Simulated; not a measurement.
Runs of the program on ThB2Ir3. Symmetry: P6/mmm, No. 191, hexagonal system. The conventional cell has a = 5.449 Å, b = 5.449 Å, c = 3.230 Å, α = 90.00°, β = 90.00°, γ = 120.00°. Around Th (site symmetry 6/mmm) lie 6 B at 3.15 Å and 12 Ir at 3.17 Å and 2 Th at 3.23 Å. Around Ir (site symmetry mmm) lie 4 B at 2.25 Å. B (site symmetry -6m2) is surrounded by 6 Ir at 2.25 Å.

| task | level | potentials or basis | cell | k mesh | cutoff (eV) | smearing | other keys | gap on the mesh (eV) | pressure (GPa) |
| --- | --- | --- | --- | --- | --- | --- | --- | --- | --- |
| single point | PBE | built-in PAW | as given | 6 × 6 × 8 | 420 | fermi-dirac 0.05 eV | - | none | 4.5 |
| atomic charges | revPBE+D3(BJ) | built-in PAW | as given | 6 × 6 × 8 | 420 | gaussian 0.025 eV | - | none | -4.9 |
| relaxation of cell and atoms | r2SCAN+rVV10 | built-in PAW | relaxed | 6 × 6 × 8 | 500 | methfessel-paxton 0.025 eV | - | none | 0.0 |
| electron localisation function | r2SCAN0+D3(BJ) | built-in PAW | as given | 4 × 4 × 6 | 500 | cold 0.025 eV | - | none | (b) |
| atomic charges | PBE | built-in PAW earlier set | as given | 6 × 6 × 8 | 760 | tetrahedron | - | none | (a) |
| atomic charges | revPBE+D3(BJ) | built-in PAW earlier set | as given | 6 × 6 × 8 | 710 | fermi-dirac 0.05 eV | - | none | -4.8 |
| atomic charges | r2SCANh+D3(BJ) | built-in PAW | as given | 5 × 5 × 6 | 500 | fermi-dirac 0.05 eV | kpoints.mp_grid.grid = 5 × 5 × 6 | none | -3.8 |

Alike in all rows: no spin polarisation.

Task: Estimate the missing entries.

Result: (a) 4.6; (b) -6.8.

Caveats: spin-orbit coupling is left out, which moves the levels of the heavy elements; pairwise dispersion overbinds metals, which lowers pressure and volume (some runs); the PAW data sets come from PBE, with cores solved anew for the run's functional, which leaves a small shift of forces and pressure (some runs); the magnetic or orbital state may not be the lowest (some runs); the dispersion damping was fitted for another functional or another form of the correction (some runs); the thresholds are loose for stress (some runs); the plane-wave basis is chosen anew once the cell has moved, so the energies of steps on either side of that aren't comparable (some runs).

A k mesh can miss the band edges, and the runs leave out spin-orbit coupling on Ir, Th.

A gap of «none» marks a metal or a gap under the smearing width.

The runs don't all hold the same shells in valence.

Run times: 7 timed runs behind this (inputs of 6 atoms) needed 3.7 s to 3.4 min of wall time each (median 44 s), on 2 threads of Arm Neoverse V1. For example: PBE single point, 3.7 s. Launch command: `dft run input.yaml --threads 2 --pin off --max-ram 5120MiB --backend cpu --events-out ev --progress --plain --runs-dir out`. The hosts were shared, and the program was a development build.
